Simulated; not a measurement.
# Al₂Os: the gap under strain

Al₂Os, I4/mmm, a = 3.155 Å, c = 8.297 Å. The structure is a Materials Project entry; whether it is the stable form wasn't checked. The program: PBEsol, PAW, 420 eV, Γ-centred 12×12×4 mesh on 6 atoms, Gaussian smearing 0.02 eV; no spin polarisation. Series: equal strain along all axes, cell held, atoms relaxed; x is the strain in per cent. The gap is sought over the whole zone.

```
x (%) gap y (eV)
 -4.5           ?
 -3.0       0.300
 -1.5       0.294
  0.0       0.274
  1.5       0.243
  3.0       0.202
  4.5       0.116
```

Question: Fit y = E0 + c1 x + c2 x² to the other rows, give the deformation potential for this strain, and predict the missing gap.

Answer: Least squares on the rows shown. y = 0.2787 − 0.01761 x − 0.003841 x². The deformation potential is 100 c1 = -1.76 eV per unit strain of each axis, or a third of that, -0.59 eV, as the usual dE_g/d ln V. With a term in x³ added, the coefficient of x becomes -0.01357, 23 % less, which shows how far this figure hangs on the form. At x = -4.5 the fit asked for gives 0.280 eV. The run gave 0.293 eV, so the fit is 0.013 eV too low, 7.1 % of the span of the series, against an rms of 0.006 eV on the fitted rows. The row lies outside the fitted range. With a term in x³ added, a fit to the same known rows predicts 0.316 eV, which misses by about as much or more on the other side: the known rows don't fix the higher terms. Also, a band edge changes its point in the zone among the fitted rows, which can bend the series.

Spin-orbit coupling is left out, which matters for the bands of heavy elements. Semilocal functionals give gaps under the measured ones; changes of the gap mostly carry over better.

Cost: 14 of the runs behind this (inputs of 6 atoms) took 13 to 33 s of wall time each (median 21 s), on one thread (processor not recorded). Among them: PBEsol single point, 13 s; PBEsol relaxation (6 runs), 22 to 33 s each. Each time covers all that its run computed. The program was a development build.
